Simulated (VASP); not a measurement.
Crystal: SrCoO3.

```
Sr Co O
1.0
     3.82890    0.00000    0.00000
     0.00000    3.82890    0.00000
     0.00000    0.00000    3.82890
Sr Co O
1 1 3
Direct
  0.00000 0.00000 0.00000
  0.50000 0.50000 0.50000
  0.50000 0.00000 0.50000
  0.00000 0.50000 0.50000
  0.50000 0.50000 0.00000
```

| Property | Result |
| --- | --- |
| Program | VASP 6.6.1 |
| Task | single point |
| Functional | PBE |
| Potentials or basis | VASP PAW PBE potentials, release 64 (Sr_sv, Co, O) |
| Cutoff | 520 eV |
| k mesh | 7 × 7 × 7 |
| Occupations | fermi-dirac, width 0.05 eV |
| Spin | collinear spin, ferromagnetic start |
| Starting moments | [0.0, 2.0, 0.0, 0.0, 0.0] μB |

On this cell: pressure 1.4 GPa; largest force zero by symmetry; net moment 2.78 μB per cell; site moments Sr +0.01; Co +2.00; O +0.20 μB; band gap on the k mesh none (metal or under the smearing width).

The same run follows on a disturbed copy (atoms moved at random, drawn with an rms of 0.05 Å):

```
CELL_PARAMETERS angstrom
3.82890 0.00000 0.00000
0.00000 3.82890 0.00000
0.00000 0.00000 3.82890
ATOMIC_POSITIONS crystal
Sr 0.00420 0.00152 0.98988
Co 0.50258 0.49750 0.49608
O 0.50950 0.99722 0.50713
O 0.99264 0.51312 0.48982
O 0.49807 0.49659 0.99971
```

Problem. What changes?

Solution. The energy (extrapolated to zero smearing) moves by +4.9 meV/atom; pressure 1.6 GPa; largest force 0.545 eV/Å; net moment 2.77 μB per cell; site moments Sr +0.01; Co +1.99; O +0.20 μB; band gap on the k mesh none (metal or under the smearing width).

Forces in eV/Å, atoms in the order of the input:
```
Sr  -0.042 -0.028  0.125
Co  -0.106  0.024 -0.018
O   -0.242  0.246 -0.114
O    0.484 -0.227  0.107
O   -0.094 -0.016 -0.100
```

Stress tensor (GPa, compression positive):
```
 1.81 -0.08  0.03
-0.08  1.50  0.06
 0.03  0.06  1.46
```

Caveats: a cell with one magnetic atom can't hold antiferromagnetic order, which such compounds often take; semilocal functionals often make such compounds metallic where correlation or magnetic order opens a gap, which also shifts bond lengths.

Of two timed runs behind this (PBE single point; inputs of 5 atoms), the shorter needed 69 s of wall time and the longer 8.7 min, on one MPI rank of Intel Xeon Platinum 8488C (Sapphire Rapids). Launch command: `mpirun -np 1 vasp_std > vasp.out`. The hosts were shared, so the times are rough.
